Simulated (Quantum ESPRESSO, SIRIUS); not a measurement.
This is a calculation of CrBr2 for Quantum ESPRESSO 7.5. The cell is a database's computed one, not the measured one.

File pw.in:

```
&CONTROL
  calculation = 'scf'
  prefix = 'pwscf'
  outdir = './tmp'
  pseudo_dir = './pseudo'
  tprnfor = .true.
  tstress = .true.
  disk_io = 'low'
/
&SYSTEM
  ibrav = 0
  celldm(1) = 8
  nat = 3
  ntyp = 2
  ecutwfc = 45
  ecutrho = 360
  nbnd = 24
  occupations = 'smearing'
  smearing = 'fd'
  degauss = 0.00367493
  nspin = 2
  starting_magnetization(1) = 0
  starting_magnetization(2) = 0.2143
/
&ELECTRONS
  conv_thr = 6d-10
  electron_maxstep = 120
  mixing_beta = 0.3
/
ATOMIC_SPECIES
Br    79.9040 br_pbesol_v1.4.uspp.F.UPF
Cr    51.9961 cr_pbesol_v1.5.uspp.F.UPF
CELL_PARAMETERS alat
  0.8845498546720  -0.4325240586408   0.0000000000000
  0.8845498546720   0.4325240586408   0.0000000000000
 -0.1716927205632   0.0000000000000   1.5273583845774
ATOMIC_POSITIONS crystal
Br     0.3542260000    0.3542260000    0.7667720000
Br     0.6457740000    0.6457740000    0.2332280000
Cr     0.0000000000    0.0000000000    0.0000000000
K_POINTS automatic
8 8 4 0 0 0
```

Contents of pp_density.in:

```
&INPUTPP
  prefix = 'pwscf'
  outdir = './tmp'
  filplot = 'density.dat'
  plot_num = 0
/
&PLOT
  nfile = 1
  filepp(1) = 'density.dat'
  iflag = 3
  output_format = 6
  fileout = 'density.cube'
/
```

Contents of pp_potential.in:

```
&INPUTPP
  prefix = 'pwscf'
  outdir = './tmp'
  filplot = 'potential.dat'
  plot_num = 11
/
&PLOT
  nfile = 1
  filepp(1) = 'potential.dat'
  iflag = 3
  output_format = 6
  fileout = 'potential.cube'
/
```

Contents of pp_spin.in:

```
&INPUTPP
  prefix = 'pwscf'
  outdir = './tmp'
  filplot = 'spin.dat'
  plot_num = 6
/
&PLOT
  nfile = 1
  filepp(1) = 'spin.dat'
  iflag = 3
  output_format = 6
  fileout = 'spin.cube'
/
```

Potentials or basis: GBRV 1.5 PBEsol.

Launch:

```sh
$ OMP_NUM_THREADS=1 mpirun -n 2 pw.x -nk 2 -in pw.in > pw.out
$ OMP_NUM_THREADS=1 mpirun -n 1 pp.x -in pp_density.in > pp_density.out
$ OMP_NUM_THREADS=1 mpirun -n 1 pp.x -in pp_potential.in > pp_potential.out
$ OMP_NUM_THREADS=1 mpirun -n 1 pp.x -in pp_spin.in > pp_spin.out
```

Problem. Translate it to SIRIUS 7.12.0. Potentials or basis there: PseudoDojo 0.4.1 PBEsol standard (scalar relativistic), cutoff 1280 eV.

Solution. As run (cutoffs and basis follow the program's own potentials, and thresholds, step limits or extra output files can differ):

File sirius.json:

```json
{
  "control": {
    "processing_unit": "cpu",
    "verbosity": 2,
    "num_bands_to_print": 22,
    "print_forces": true,
    "print_stress": true
  },
  "parameters": {
    "electronic_structure_method": "pseudopotential",
    "xc_functionals": ["XC_GGA_X_PBE_SOL", "XC_GGA_C_PBE_SOL"],
    "gk_cutoff": 9.7,
    "pw_cutoff": 19.4,
    "ngridk": [8, 8, 4],
    "shiftk": [0, 0, 0],
    "smearing": "fermi_dirac",
    "smearing_width": 0.0018374661,
    "num_bands": 22,
    "num_mag_dims": 1,
    "num_dft_iter": 100,
    "energy_tol": 1e-08,
    "density_tol": 1e-06
  },
  "iterative_solver": {
    "type": "davidson",
    "min_tolerance": 1e-10
  },
  "mixer": {
    "type": "anderson",
    "beta": 0.5,
    "max_history": 8
  },
  "settings": {
    "tol_ne": 1e-10,
    "pseudo_grid_cutoff": 6.5,
    "smooth_initial_mag": true
  },
  "unit_cell": {
    "lattice_vectors": [
      [7.076398837376, -3.460192469127, 0.0],
      [7.076398837376, 3.460192469127, 0.0],
      [-1.373541764506, 0.0, 12.21886707662]
    ],
    "atom_coordinate_units": "lattice",
    "atom_types": ["Br", "Cr"],
    "atom_files": {
      "Cr": "Cr.json",
      "Br": "Br.json"
    },
    "atoms": {
      "Br": [
        [0.354226, 0.354226, 0.766772, 0.0, 0.0, 0.0],
        [0.645774, 0.645774, 0.233228, 0.0, 0.0, 0.0]
      ],
      "Cr": [
        [0.0, 0.0, 0.0, 0.0, 0.0, 3.0]
      ]
    }
  }
}
```

Potentials or basis: PseudoDojo 0.4.1 PBEsol standard (scalar relativistic).

The run is started by

```sh
$ upf_to_json Cr.upf
$ upf_to_json Br.upf
$ OMP_NUM_THREADS=4 sirius.scf --input=sirius.json --output=out.json --task=0
```

Both were run:

|  | Quantum ESPRESSO | SIRIUS |
| --- | --- | --- |
| Pressure | -2.3 GPa | -2.3 GPa |
| Largest force | 0.382 eV/Å | 0.379 eV/Å |
| Net moment | 4.00 μB per cell | 4.00 μB per cell |
| Absolute moment | 4.22 μB per cell | 4.23 μB per cell |

The magnetic state is the one that the start led to; the real crystal's order can differ.

Pressure is positive in compression.

Wall time with 3 atoms in the input: PBEsol single point in Quantum ESPRESSO, 2.9 min on 2 MPI ranks of Intel Xeon Platinum 8259CL (Skylake/Cascade Lake). The times give a sense of scale. The hosts were shared, so the times are rough.
